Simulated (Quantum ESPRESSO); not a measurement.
# SiO2 under changes of volume

One of the cells (12.634 Å³/atom); the others are scaled copies at fixed shape and fractional positions:

```xyz
9
Lattice="4.9166 0.0000 0.0000 -2.4583 4.2579 0.0000 0.0000 0.0000 5.4316" Properties=species:S:1:pos:R:3 pbc="T T T"
Si    2.3049    0.0000    3.6211
Si    1.3058    2.2618    0.0000
Si   -1.1524    1.9961    1.8105
O     3.2409    0.6154    2.4561
O     2.7632    2.4989    0.6455
O     1.3708    1.1435    4.2666
O     0.3049    1.7589    1.1650
O     0.7826    3.6424    4.7861
O    -1.0875    3.1144    2.9756
```

The cell comes from a database or a generator and needn't be the stable form of this composition.

- Program: Quantum ESPRESSO 7.5
- Functional: LDA
- Potentials or basis: GBRV 1.5 LDA
- Cutoff: 612 eV
- Density cutoff: 4898 eV
- k mesh: 6 × 6 × 5
- Occupations: fermi-dirac, width 0.05 eV
- Spin: no spin polarisation

| volume (Å³/atom) | energy over the lowest point (meV/atom) | pressure (GPa) | gap on the mesh (eV) |
| --- | --- | --- | --- |
| 11.876 | 23.56 | 11.9 | 6.13 |
| 12.129 | ? | ? | ? |
| 12.381 | 0.87 | 2.5 | 5.87 |
| 12.634 | 0.00 | -1.6 | 5.73 |
| 12.887 | 5.22 | -5.3 | 5.59 |
| 13.139 | 15.94 | -8.6 | 5.45 |
| 13.392 | 31.61 | -11.5 | 5.30 |

What does the run at 12.129 Å³/atom give?

Energy over the lowest point 8.47 meV/atom; pressure 7.0 GPa; gap on the mesh 6.00 eV.

Worked out: A Birch-Murnaghan fit of order 3 (a polynomial in V^(-2/3)) to the other rows has its minimum at 12.54 Å³/atom with B0 = V·E''(V) = 199 GPa and B' = 4.1 at fixed shape and positions, which overstates the stiffness. It gives 8.45 meV/atom at 12.129 Å³/atom, against the run's 8.47, and -dE/dV = 7.1 GPa, against 7.0. A parabola through the other rows of the gap, of slope -6.29 eV per unit of ln V there, gives 6.00 eV, against the run's 6.00.

Energies are extrapolated to zero smearing.

Caveats: an odd mesh through Γ misses points on the zone boundary, where band edges often lie.

Time and hardware: 7 timed runs behind this (LDA single point; inputs of 9 atoms) needed 80 s to 1.8 min of wall time each (median 91 s), on 2 MPI ranks of AMD EPYC 7571. Launch command: `OMP_NUM_THREADS=1 mpirun -n 2 pw.x -nk 2 -in pw.in > pw.out`. The hosts were shared with other jobs.
